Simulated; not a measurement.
Nb:

```
Nb
1.0
    -1.66395    1.66395    1.66395
     1.66395   -1.66395    1.66395
     1.66395    1.66395   -1.66395
Nb
1
Cartesian
  0.0000 0.0000 0.0000
```

- Program: an electronic-structure code
- Task: relaxation of cell and atoms
- Functional: RPBE
- Dispersion: D3(BJ)
- Potentials or basis: all-electron LAPW, scalar-relativistic
- Basis error allowed: 0.001 eV/atom
- k mesh: 11 × 11 × 11
- Occupations: fermi-dirac, width 0.05 eV
- Spin: no spin polarisation

At the start: volume 18.43 Å³/atom.

How do energy, volume and symmetry change on relaxing?

Over 6 steps the energy falls by 693.2 meV/atom and the volume is 14.21 Å³/atom (-22.9 %); space group Im-3m (No. 229, to 0.05 Å).

The path:
```tsv
step	energy change (eV)	largest force (eV/Å)	volume (Å³)
1	0.0000	0.0000	18.43
2	-0.5609	0.0000	15.86
3	-0.6786	0.0000	13.72
4	-0.6929	0.0000	14.28
5	-0.6932	0.0000	14.21
6	-0.6932	0.0000	14.21
```

Final structure:
```xyz
1
Lattice="-1.5259 1.5259 1.5259 1.5259 -1.5259 1.5259 1.5259 1.5259 -1.5259" Properties=species:S:1:pos:R:3 pbc="T T T"
Nb    0.0000    0.0000    0.0000
```

Caveat: the volume moved by over 15 %; the volume moved by -23 % from the deposited cell, more than functionals usually miss.

Time and hardware: the RPBE+D3(BJ) cell relaxation behind this took 41 s (wall time) on one thread of Intel Xeon at 2.5 GHz (Skylake/Cascade Lake), with a peak memory of 0.29 GiB. Launch command: `dft run input.yaml --threads 1 --pin off --max-ram 3072MiB --backend cpu --events-out ev --progress --plain --runs-dir out`. The host was shared, so the time is rough. The program was a development build.
